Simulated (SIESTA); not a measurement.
Runs of SIESTA 5.4.2 on SiC (Moissanite 3C). It takes space group F-43m (No. 216, cubic). Conventional cell: a = 4.358 Å, b = 4.358 Å, c = 4.358 Å, α = 90.00°, β = 90.00°, γ = 90.00°. Around Si (site symmetry -43m) lie 4 C at 1.89 Å. Around C (site symmetry -43m) lie 4 Si at 1.89 Å. 

```csv
task,level,potentials or basis,spin,cell,broadening (eV),window to (eV),polarisation,direction,optical mesh offset,energy shift,gap on the mesh (eV),pressure (GPa)
optical spectrum,xPBE,"SG15 1.2 NC or PseudoDojo by element (PBE files), TZP (energy shift 0.01 Ry)",off,as given,0.3 eV,40 eV,polarized,0.0 0.0 1.0,true,0.01 Ry,(b),5.8
single point,vdW-DF,"PseudoDojo 0.4 standard (PBE files), DZP (energy shift 0.002 Ry)",off,as given,-,-,-,-,-,0.002 Ry,1.66,(a)
relaxation of the atoms,optB88-vdW,"PseudoDojo 0.4 standard (PBE files), DZP (energy shift 0.01 Ry)","collinear, ferromagnetic start",atoms relaxed,-,-,-,-,-,0.01 Ry,1.49,6.2
single point,PBE,"PseudoDojo 0.4 standard (PBE files), DZP (energy shift 0.002 Ry)",off,"atoms moved at random, drawn with an rms of 0.05 Å",-,-,-,-,-,0.002 Ry,1.02,7.3
```

Alike in all rows: k mesh 10 × 10 × 10; smearing fermi-dirac 0.05 eV; grid cutoff 500 Ry.

Problem. Fill in the values left out.

Solution. (a) 10.8; (b) 1.39.

Caveats: the basis of atomic orbitals isn't converged, which shifts pressures, moduli and gaps; the potentials were made for another functional, which shifts forces and pressure (some runs); spectra need much finer meshes, so this one isn't converged (some runs); independent-particle spectra lack excitons (some runs); the relaxation stopped at its first step, so nothing moved (some runs).

A k mesh can miss the band edges.

Cost: 4 timed runs behind this (inputs of 2 atoms) took 56 to 72 s of wall time each, on one thread of Arm Neoverse V1. Of these: optB88-vdW relaxation, 56 s; PBE single point, 61 s; vdW-DF single point, 72 s. Launch command of the longest: `siesta SiC.fdf > SiC.out 2>&1`. This isn't a like-for-like benchmark. The hosts were shared, so the times are rough.
